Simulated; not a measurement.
Theory: DFT, r2SCAN, PAW with the program's default frozen-core files, scalar-relativistic.

Fixed geometries (conventional cell, sites, source; prototypes and MP cells may be hypothetical) and settings:

NbTe2: P-3m1, a = 3.72 Å, b = 3.72 Å, c = 7.15 Å, α = 90.00°, β = 90.00°, γ = 120.00°; Nb 1a (0.000 0.000 0.000), Te 2d (0.667 0.333 0.746); MP-relaxed cell mp-1018150; 10×10×5 k mesh, smearing 0.03 eV, no spin
SiTe2: P-3m1, a = 3.80 Å, b = 3.80 Å, c = 7.08 Å, α = 90.00°, β = 90.00°, γ = 120.00°; Si 1a (0.000 0.000 0.000), Te 2d (0.333 0.667 0.773); MP-relaxed cell mp-2755; 11×11×5 k mesh, smearing 0.03 eV, no spin
NiTe2: P-3m1, a = 3.87 Å, b = 3.87 Å, c = 5.36 Å, α = 90.00°, β = 90.00°, γ = 120.00°; Ni 1a (0.000 0.000 0.000), Te 2d (0.333 0.667 0.242); MP-relaxed cell mp-2578; 12×12×8 k mesh, smearing 0.03 eV, no spin
Te2Pt: P-3m1, a = 4.05 Å, b = 4.05 Å, c = 5.48 Å, α = 90.00°, β = 90.00°, γ = 120.00°; Te 2d (0.667 0.333 0.751), Pt 1a (0.000 0.000 0.000); MP-relaxed cell mp-399; 9×9×6 k mesh, smearing 0.05 eV, no spin

Semilocal functionals give too small gaps and can close them; gaps under 0.4 eV may also close off the mesh.

Spin–orbit coupling is left out, though it moves levels of the heavy atoms by tenths of an eV or more.

The table gives the Bader charge on Te.

```tsv
compound	charge	gap
NbTe2 (P-3m1)	-0.62 e	none
SiTe2 (P-3m1)	-0.37 e	none
NiTe2 (P-3m1)	-0.04 e	none
Te2Pt (P-3m1)	+0.21 e	none
```

Timing: 4 timed runs behind this (inputs of 3 atoms) needed 45 to 82 s of wall time each, on one thread of Arm Neoverse V1 (where recorded). Launch command of the longest: `dft run input.yaml --threads 1 --pin off --max-ram 4096MiB --backend cpu --events-out ev --progress --plain --runs-dir out`. Some hosts were shared, and the program was a development build.
